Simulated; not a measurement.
# SrZn2Sb2: single point with PBE

The system is SrZn2Sb2.

```
Sb Sr Zn
1.0
     4.50000    0.00000    0.00000
    -2.25000    3.89711    0.00000
     0.00000    0.00000    7.71600
Sb Sr Zn
2 1 2
Direct
  0.67185 0.33492 0.72768
  0.32966 0.67047 0.26266
  0.00195 0.00629 0.00175
  0.66275 0.32645 0.37259
  0.33892 0.66522 0.63123
```

The cell isn't the ideal one: atoms moved at random, drawn with an rms of 0.05 Å.

| Quantity | Value |
| --- | --- |
| Program | unnamed code |
| Task | single point |
| Functional | PBE |
| Potentials or basis | built-in PAW |
| Cutoff | 420 eV (not typed: the program's choice for these potentials) |
| k mesh | 7 × 7 × 4 |
| Occupations | fermi-dirac, width 0.05 eV |
| Spin | no spin polarisation |

```json
{
 "Pressure": "1.4 GPa",
 "Largest force": "0.294 eV/Å",
 "Band gap on the k mesh": "none (metal or under the smearing width)"
}
```

Forces in eV/Å, atoms in the order of the input:
```
Sb   0.010 -0.018  0.119
Sb   0.094 -0.135  0.244
Sr   0.002 -0.035 -0.096
Zn  -0.070  0.148 -0.207
Zn  -0.036  0.041 -0.060
```

Stress tensor (GPa, compression positive):
```
 1.53 -0.06  0.14
-0.06  1.66  0.07
 0.14  0.07  0.96
```

Levels at points of the mesh, in eV from the Fermi level:
```
            k point  band 29  band 30  band 31  band 32  band 33  band 34  band 35  band 36
 (0.00, 0.00, 0.00)    -1.13    -0.14     0.07     0.18     0.21     1.15     1.86     2.47
(0.00, 0.00, -0.50)    -0.73    -0.70    -0.57    -0.54    -0.05     1.60     2.48     2.51
```

Run time: 19 s on 2 threads of AMD EPYC 7B13 (Zen 3), on a shared host, peak memory 0.7 GiB.

The run has no spin-orbit coupling, so splittings on Sb are missing.
